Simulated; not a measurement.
Input of a run:

The input input.yaml:

```yaml
crystal:
  lattice:
    - [3.2696652275, 0.0, 0.0]
    - [-1.6348326138, 2.8316131489, 0.0]
    - [0.0, 0.0, 5.93307177]
  atoms:
    - { symbol: V, position: [0.0, 0.0, 0.0], spin: 2.0 }
    - { symbol: S, position: [0.3333333333, 0.6666666667, 0.23937667] }
    - { symbol: S, position: [0.6666666667, 0.3333333333, 0.76062333] }
hamiltonian:
  xc: lda
  pseudopotentials: { kind: paw }
magnetization:
  spin_polarized: true
kpoints:
  mp_grid: { grid: [7, 7, 4] }
scf:
  occupations: { method: fermi_dirac, width: 0.05 }
phonons:
  method: dfpt
```

Potentials or basis: built-in PAW.

Launch:

```console
$ dft run input.yaml --threads 2 --pin off --max-ram 5632MiB --backend cpu --events-out ev --progress --plain --runs-dir out
```

Question: Predict the highest phonon frequency at Γ.

Answer: 383 cm⁻¹.

Question: What does it give for the most unstable mode?

Answer: 62i cm⁻¹.

Question: Predict the absolute moment.

Answer: 0.59 μB per cell.

Question: Estimate the band gap on the k mesh.

Answer: None (metal or under the smearing width).

Phonon frequencies in cm⁻¹ (negative: imaginary):
```csv
q point,frequencies
"(0.000, 0.000, 0.000)",-62 -62 0 0 0 235 235 337 383
```

Caveat: some modes are imaginary. With open d or f shells a metallic result of LDA can be an artefact of self-interaction; +U or a hybrid may open a gap.

Run time: the LDA phonon run behind this took 13 s of wall time on 2 threads of Intel Xeon 6975P-C (Granite Rapids), with a peak memory of 0.66 GiB. The host was shared with other jobs. The program was a development build.
